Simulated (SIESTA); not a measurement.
Runs of SIESTA 5.4.2 on Nb2O5. Symmetry: C2, No. 5, monoclinic system. Conventional cell: a = 6.182 Å, b = 5.253 Å, c = 5.845 Å, α = 90.00°, β = 118.62°, γ = 90.00°. Nb (site symmetry 1) is surrounded by 5 O at 1.90 to 2.17 Å. O (site symmetry 1) has 2 Nb at 1.94 to 2.07 Å as nearest neighbours. O (site symmetry 1) is surrounded by 2 Nb at 1.90 to 2.04 Å. O (site symmetry 2) is surrounded by 4 Nb at 2.17 to 2.41 Å and 2 O at 2.36 Å. The cell comes from a database or a generator and needn't be the stable form of this composition.

```csv
task,level,potentials or basis,cell,k mesh,gap on the mesh (eV),pressure (GPa),largest force (eV/Å)
single point,PBE,"PseudoDojo 0.4 standard (PBE files), DZP (energy shift 0.003 Ry; two zetas on semicore shells)","atoms moved at random, drawn with an rms of 0.05 Å",7 × 7 × 5,1.80,4.0,1.58
single point,PBE,"PseudoDojo 0.4 standard (PBE files), DZP (energy shift 0.003 Ry; two zetas on semicore shells)",as given,7 × 7 × 5,1.82,0.9,0.24
band structure,PBEsol,"PseudoDojo 0.4 standard (PBEsol files), DZP (energy shift 0.003 Ry; two zetas on semicore shells)",as given,7 × 7 × 5,1.79,-5.3,(b)
band structure,LDA,"PseudoDojo 0.4 standard (LDA files), DZP (energy shift 0.003 Ry; two zetas on semicore shells)",as given,7 × 7 × 5,1.77,(c),(a)
```

Alike in all rows: no spin polarisation; smearing fermi-dirac 0.05 eV; grid cutoff 800 Ry; energy shift 0.003 Ry.

Q: Estimate the missing entries.

A: (a) 0.22; (b) 0.12; (c) -10.2.

Caveats: the basis of atomic orbitals isn't converged, which shifts pressures, moduli and gaps; an odd mesh through Γ misses points on the zone boundary, where band edges often lie (some runs).

A k mesh can miss the band edges, and the runs leave out spin-orbit coupling on Nb.

Wall-clock times with 7 atoms in the input: PBE single point (2 runs), 2.3 to 2.4 min each on one thread of Arm Neoverse V2; LDA band structure, 2.6 min on one thread of Arm Neoverse V1; PBEsol band structure, 2.7 min on one thread of Arm Neoverse V1. Launch command of the longest: `siesta < Nb2O5.fdf > Nb2O5.out 2>&1`. The times give a sense of scale, and aren't a controlled comparison. The hosts were shared with other jobs, which can slow a run.
